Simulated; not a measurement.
A 2-atom cell of RbH started from a crystallographic database with hydrogen sites as listed, relaxed with r2SCAN: 5 runs, each a calculation of independent-particle optics. The symmetry is Fm-3m (No. 225, cubic); conventional cell a = 6.004 Å, 27.06 Å³ an atom. Rb is surrounded by 6 H at 3.00 Å; H is surrounded by 6 Rb at 3.00 Å. No spin polarisation and no zero-point or thermal motion.

```
Rb H
1.0
     0.00000    3.00215    3.00215
     3.00215    0.00000    3.00215
     3.00215    3.00215    0.00000
Rb H
1 1
Direct
  0.00000 0.00000 0.00000
  0.50000 0.50000 0.50000
```

On meshes this coarse, single peaks can be features of the mesh. No local fields, no excitons; the zone sum runs over the cells of the mesh, and ε∞ includes the bands left out of the spectrum. Up to four peaks are listed, those above 15 % of the tallest and inside the complete range; the four can differ from row to row. Rows marked drawn have settings drawn at random (some not listed).

```json
{"functional": "r2SCAN", "k mesh": "6×6×6", "broadening (eV)": "0.1", "scissors (eV)": "0.00", "range (eV)": "0–16", "settings": "chosen", "direct gap on the mesh before scissors (eV)": "3.32", "ε∞ xx": "2.70", "ε∞ yy": "2.70", "ε∞ zz": "2.70", "complete up to (eV)": "16.0", "tallest peaks of mean ε₂ (eV)": "4.75 6.10 7.75 15.55"}
{"functional": "PBE", "k mesh": "6×6×6", "broadening (eV)": "0.1", "scissors (eV)": "1.00 (to HSE06)", "range (eV)": "0–16", "settings": "chosen", "direct gap on the mesh before scissors (eV)": "2.91", "ε∞ xx": "2.67", "ε∞ yy": "2.67", "ε∞ zz": "2.67", "complete up to (eV)": "16.0", "tallest peaks of mean ε₂ (eV)": "5.30 6.70 8.15 15.85"}
{"functional": "PBEsol", "k mesh": "4×4×4", "broadening (eV)": "0.4", "scissors (eV)": "2.50", "range (eV)": "2–10", "settings": "drawn", "direct gap on the mesh before scissors (eV)": "2.72", "ε∞ xx": "2.49", "ε∞ yy": "2.49", "ε∞ zz": "2.49", "complete up to (eV)": "10.0", "tallest peaks of mean ε₂ (eV)": "6.65 7.95 9.55"}
{"functional": "PBEsol", "k mesh": "4×4×4", "broadening (eV)": "0.4", "scissors (eV)": "0.00", "range (eV)": "0–10", "settings": "drawn", "direct gap on the mesh before scissors (eV)": "2.72", "ε∞ xx": "3.11", "ε∞ yy": "3.11", "ε∞ zz": "3.11", "complete up to (eV)": "10.0", "tallest peaks of mean ε₂ (eV)": "4.35 6.90"}
```

Question: Estimate from these rows what the further settings give.
```
functional  k mesh  broadening (eV)  scissors (eV)  range (eV)  settings
       PBE   6×6×6              0.1           0.00        0–16    chosen
```

Answer:
```
functional  k mesh  broadening (eV)  scissors (eV)  range (eV)  settings  direct gap on the mesh before scissors (eV)  ε∞ xx  ε∞ yy  ε∞ zz  complete up to (eV)  tallest peaks of mean ε₂ (eV)
       PBE   6×6×6              0.1           0.00        0–16    chosen                                         2.91   2.93   2.93   2.93                 16.0           4.30 5.70 7.15 15.45
```

Time and hardware: 5 timed runs behind this (inputs of 2 atoms) took 1.3 to 3.5 s of wall time each (median 1.7 s), on 4 threads of Arm Neoverse V1. Launch command: `dft run input.yaml --threads 4 --pin off --max-ram 3686MiB --backend cpu --events-out ev --progress --plain --runs-dir out`. The hosts were shared, and the program was a development build.
